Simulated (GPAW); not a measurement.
MgS:

```
CELL_PARAMETERS angstrom
4.03462 0.00000 0.00000
-2.01731 3.49409 0.00000
0.00000 0.00000 6.43229
ATOMIC_POSITIONS crystal
S 0.66667 0.33333 0.87924
S 0.33333 0.66667 0.37924
Mg 0.33333 0.66667 0.99575
Mg 0.66667 0.33333 0.49575
```

The cell comes from a database or a generator and needn't be the stable form of this composition.

* Program: GPAW 26.7.0
* Task: relaxation of cell and atoms
* Functional: PBEsol
* Dispersion: D3(BJ)+ATM
* Potentials or basis: PAW data sets generated in the run's folder for this functional
* Cutoff: 800 eV
* Basis: pw
* k mesh: 5 × 5 × 3
* Occupations: fermi-dirac, width 0.05 eV
* Spin: no spin polarisation

At the start: pressure -1.7 GPa; volume 22.67 Å³/atom.

Task: How do energy, volume and symmetry change on relaxing?

Result: Over 5 steps the energy falls by 3.7 meV/atom and the volume is 22.03 Å³/atom (-2.8 %); space group P6_3mc (No. 186, to 0.05 Å).

The path:
| step | energy change (eV) | largest force (eV/Å) | pressure (GPa) | volume (Å³) |
| --- | --- | --- | --- | --- |
| 1 | 0.0000 | 0.0445 | -1.73 | 90.68 |
| 2 | -0.0026 | 0.0366 | -1.59 | 90.44 |
| 3 | -0.0144 | 0.0457 | -0.02 | 88.04 |
| 4 | -0.0146 | 0.0349 | -0.07 | 88.11 |
| 5 | -0.0148 | 0.0103 | -0.07 | 88.11 |

Final structure:
```
CELL_PARAMETERS angstrom
3.99781 0.00000 0.00000
-1.99890 3.46220 0.00000
0.00000 0.00000 6.36560
ATOMIC_POSITIONS crystal
S 0.66667 0.33333 0.87865
S 0.33333 0.66667 0.37865
Mg 0.33333 0.66667 0.99634
Mg 0.66667 0.33333 0.49634
```

Caveat: the real-space grid changes only in steps as the cell moves.

The GPAW run behind this (4 atoms in its input) took 1.7 min of wall time on one thread of Arm Neoverse V2. The host was shared with other jobs, which can slow a run.
